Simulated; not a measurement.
Geometry optimisation: input, command and trajectory.

```yaml
crystal:
  lattice:
    - [4.4160580014, 0.0, 0.0]
    - [0.0, 4.4160580014, 0.0]
    - [0.0, 0.0, 7.535949362]
  atoms:
    - { symbol: K, position: [0.0, 0.5, 0.6594236151] }
    - { symbol: K, position: [0.5, 0.0, 0.3405763849] }
    - { symbol: Ag, position: [0.0, 0.0, 0.0] }
    - { symbol: Ag, position: [0.5, 0.5, 0.0] }
    - { symbol: Se, position: [0.0, 0.5, 0.2200888054] }
    - { symbol: Se, position: [0.5, 0.0, 0.7799111946] }
basis:
  ecutwfc: 500
kpoints:
  mp_grid: { grid: [6, 6, 4] }
hamiltonian:
  xc: r2scan
scf:
  occupations: { method: gaussian, width: 0.02 }
output:
  forces: true
  stress: true
  eigenvalues: true
relax:
  adjacent_minimum: "off"
  f_tol: 0.01
  max_steps: 30
  cell: { stress_tol: 0.1, fix: [volume] }
```

```bash
dft run input.yaml --threads 1 --pin off --max-ram 2560MiB --backend cpu --events-out ev --progress --plain --runs-dir out
```

Method: DFT r2SCAN, scalar-relativistic, plane waves, PAW.

The volume is held at 0.94 times that of the relaxed cell.

Of 4 frames 3 are shown, positions in Å and forces in eV/Å; the SCF threshold varies from step to step. Steps run on the plane waves of an earlier cell, with a Pulay correction in the pressure. The basis is chosen afresh for the last frame, the zero of the energies, and at times for earlier ones too; energy and pressure step there, also at an unchanged geometry.

```xyz
6
Lattice="4.4161 0.0000 0.0000 0.0000 4.4161 0.0000 0.0000 0.0000 7.5359" Properties=species:S:1:pos:R:3:forces:R:3 pbc="T T T" step=1 free_energy_over_end_meV_per_atom=0.66 pressure_GPa=2.54
K     0.0000    2.2080    4.9694    0.0000    0.0000   -0.0557
K     2.2080    0.0000    2.5666    0.0000    0.0000    0.0557
Ag    0.0000    0.0000    0.0000    0.0000    0.0000    0.0000
Ag    2.2080    2.2080    0.0000    0.0000    0.0000    0.0000
Se    0.0000    2.2080    1.6586    0.0000    0.0000    0.1391
Se    2.2080    0.0000    5.8774    0.0000    0.0000   -0.1391
6
Lattice="4.4153 0.0000 0.0000 0.0000 4.4153 0.0000 0.0000 0.0000 7.5384" Properties=species:S:1:pos:R:3:forces:R:3 pbc="T T T" step=2 free_energy_over_end_meV_per_atom=0.16 pressure_GPa=2.18
K     0.0000    2.2077    4.9577    0.0000    0.0000   -0.0115
K     2.2077    0.0000    2.5807    0.0000    0.0000    0.0115
Ag    0.0000    0.0000    0.0000    0.0000    0.0000    0.0000
Ag    2.2077    2.2077    0.0000    0.0000    0.0000    0.0000
Se    0.0000    2.2077    1.6912    0.0000    0.0000   -0.0741
Se    2.2077    0.0000    5.8472    0.0000    0.0000    0.0741
6
Lattice="4.4131 0.0000 0.0000 0.0000 4.4131 0.0000 0.0000 0.0000 7.5462" Properties=species:S:1:pos:R:3:forces:R:3 pbc="T T T" step=4 free_energy_over_end_meV_per_atom=0.00 pressure_GPa=2.27
K     0.0000    2.2065    4.9587    0.0000    0.0000   -0.0023
K     2.2065    0.0000    2.5875    0.0000    0.0000    0.0023
Ag    0.0000    0.0000    0.0000    0.0000    0.0000    0.0000
Ag    2.2065    2.2065    0.0000    0.0000    0.0000    0.0000
Se    0.0000    2.2065    1.6819    0.0000    0.0000   -0.0016
Se    2.2065    0.0000    5.8642    0.0000    0.0000    0.0016
```

It took 110 s on 1 thread of Arm Neoverse V2, on a shared host, peak memory 0.86 GiB.